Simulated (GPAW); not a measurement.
SbAs:

```
CELL_PARAMETERS angstrom
2.03271 1.17359 3.71659
-2.03271 1.17359 3.71659
0.00000 -2.34718 3.71659
ATOMIC_POSITIONS crystal
Sb 0.77090 0.77090 0.77090
As 0.22910 0.22910 0.22910
```

The cell is a database's computed one.

```yaml
Program: GPAW 26.7.0
Task: relaxation of cell and atoms
Functional: revPBE
Dispersion: D3(BJ)
Potentials_or_basis: the program's PAW data sets (release 1.2.1) made for this functional
Cutoff: 600 eV
Basis: pw
k_mesh: 8 × 8 × 8
Occupations: fermi-dirac, width 0.05 eV
Spin: no spin polarisation
```

At the start: pressure -3.1 GPa; volume 26.60 Å³/atom.

**Question.** Where does the relaxation end?

**Answer.** Over 11 steps the energy falls by 37.8 meV/atom and the volume is 24.08 Å³/atom (-9.5 %); space group R3m (No. 160, to 0.05 Å).

The path:
```csv
step,energy change (eV),largest force (eV/Å),pressure (GPa),volume (Å³)
1,0.0000,0.1868,-3.09,53.20
2,-0.0115,0.2214,-2.59,52.61
3,-0.0479,0.4028,1.01,48.99
4,-0.0530,0.3358,0.87,48.86
5,-0.0684,0.0036,0.22,48.22
6,-0.0693,0.0485,0.02,48.20
7,-0.0701,0.0828,-0.10,48.16
8,-0.0713,0.1036,-0.21,48.14
9,-0.0737,0.1035,-0.25,48.13
10,-0.0752,0.0449,-0.23,48.18
11,-0.0756,0.0221,-0.06,48.17
```

Final structure:
```xyz
2
Lattice="2.0153 1.1635 3.4237 -2.0153 1.1635 3.4237 0.0000 -2.3270 3.4237" Properties=species:S:1:pos:R:3 pbc="T T T"
Sb    0.0000    0.0000    7.8462
As    0.0000    0.0000    2.4248
```

Caveat: the real-space grid changes only in steps as the cell moves; pairwise dispersion overbinds metals, which lowers pressure and volume.

Run time: the revPBE+D3(BJ) cell relaxation behind this (2 atoms in its input) took 5.4 min (wall time) on one thread of Arm Neoverse V2. The host was shared, so the time is rough.
